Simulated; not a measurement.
Clean, relaxed (001) surface of Ti, space group P6_3/mmc (No. 194) (top face towards +c; atoms held fixed, by place in the list: 1, 2, 3, 4):

```
Ti
1.0
     5.87159    0.00000    0.00000
    -2.93580    5.08495    0.00000
     0.00000    0.00000   21.63619
Ti
12
Direct
  0.16667 0.33333 0.39286
  0.16667 0.83333 0.39286
  0.66667 0.33333 0.39286
  0.66667 0.83333 0.39286
  0.33333 0.16667 0.49509
  0.33333 0.66667 0.49509
  0.83333 0.16667 0.49509
  0.83333 0.66667 0.49509
  0.16667 0.33333 0.59728
  0.16667 0.83333 0.59728
  0.66667 0.33333 0.59728
  0.66667 0.83333 0.59728
```

Computed with an electronic-structure code, DFT r2SCAN, scalar-relativistic, plane waves, PAW. Plane waves to 500 eV, a k mesh through Γ of 6×6×1 on the computed 12-atom cell and Gaussian smearing (0.10 eV); no spin polarisation. A dipole correction removes the field between periodic images along c.

The adsorption energy is E(slab + adsorbate) − E(slab) − E(free adsorbate, spin-polarised where open-shell). With the adsorbate the cell is lengthened along c to keep the vacuum.

**Question.** Ag (atom) is put on the top face (one adsorbate per 29.9 Å²) at each of these sites and relaxed. Order them from strongest to weakest binding.
A. top (Ti) at (0.67, 0.83)
B. hollow (Ti-Ti-Ti) at (0.83, 0.67)

**Answer.** B (-3.24 eV), A (-2.75 eV).

Each end is the local minimum or symmetric point that its start leads to. The slab is only 4.6 Å thick, so the energies aren't converged with thickness.

For at least one of the starts the bottom face's work function also shifts by over 0.1 eV: the slab is too thin to screen the adsorbate, so the work functions aren't converged with thickness.

The adsorbed runs have no spin polarisation, so weakly bound open-shell ends lie too high.

Cost: 3 runs of about 21 core-minutes in all, on Intel Xeon 6975P-C (Granite Rapids) (shared hosts).